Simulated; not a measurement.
Ba₂NCl: what symmetry allows forces and stress to be

```yaml
crystal:
  lattice:
    - [2.16933, 1.25618, 7.56410]
    - [-2.16933, 1.25618, 7.56410]
    - [0.00000, -2.29509, 7.53021]
  atoms:
    - { symbol: Ba, position: [0.21269, 0.21423, 0.27106] }
    - { symbol: Ba, position: [0.78577, 0.78731, 0.72894] }
    - { symbol: N, position: [0.50518, 0.49482, 0.50000] }
    - { symbol: Cl, position: [0.99636, 0.00364, 0.00000] }
```

Level of theory: DFT PBE, scalar-relativistic, plane waves, PAW.

Cutoff 420 eV; k points 9×9×9 on the computed 4-atom cell (Γ-centred); Gaussian smearing, width 0.02 eV; no spin polarisation.

This distorted cell has space group C2, with 2 operations.

Task: Without a calculation: in which directions can each atom feel a force?

Result: A force must be left unchanged by every operation that keeps its atom in place, so it lies in the space that those operations leave fixed. Atoms that the group maps onto each other feel forces of one size.
```
atom site symmetry operations at the site equivalent to atom allowed force (Cartesian)
 Ba1              1                       1                   1              any direction
 Ba2              1                       1                   1              any direction
  N3              2                       2                   3   along (1.00, 0.00, 0.00)
 Cl4              2                       2                   4   along (1.00, 0.00, 0.00)
```

That leaves 5 independent force components of 12, tied by 1 condition that the forces sum to zero, so 4 remain. A relaxation in this cell that keeps the symmetry moves the atoms in these directions alone.

Task: And the stress tensor?

Result: It must be invariant under the point group, which leaves 4 independent components: xz, xy vanish.

Task: Do the computed values obey this?

Result: Yes. Forces (eV/Å):
```
Ba1  0.000  0.348 -0.436
Ba2  0.000 -0.348  0.436
N3  -0.017  0.000  0.000
Cl4  0.018  0.000  0.000
```

Stress (GPa, compression positive, xx yy zz yz xz xy): -3.53 0.00 -0.31 -0.17 0.00 0.00. The program imposes the same operations on density, forces and stress, so this confirms the analysis and is no independent test of the calculation.

The PBE single point behind this (4 atoms in its input) took 50 s on one thread (processor not recorded). Command: `dft run input.yaml --threads 1 --pin off --max-ram 1331MiB --backend cpu --events-out ev --progress --plain --runs-dir out`. The program was a development build.
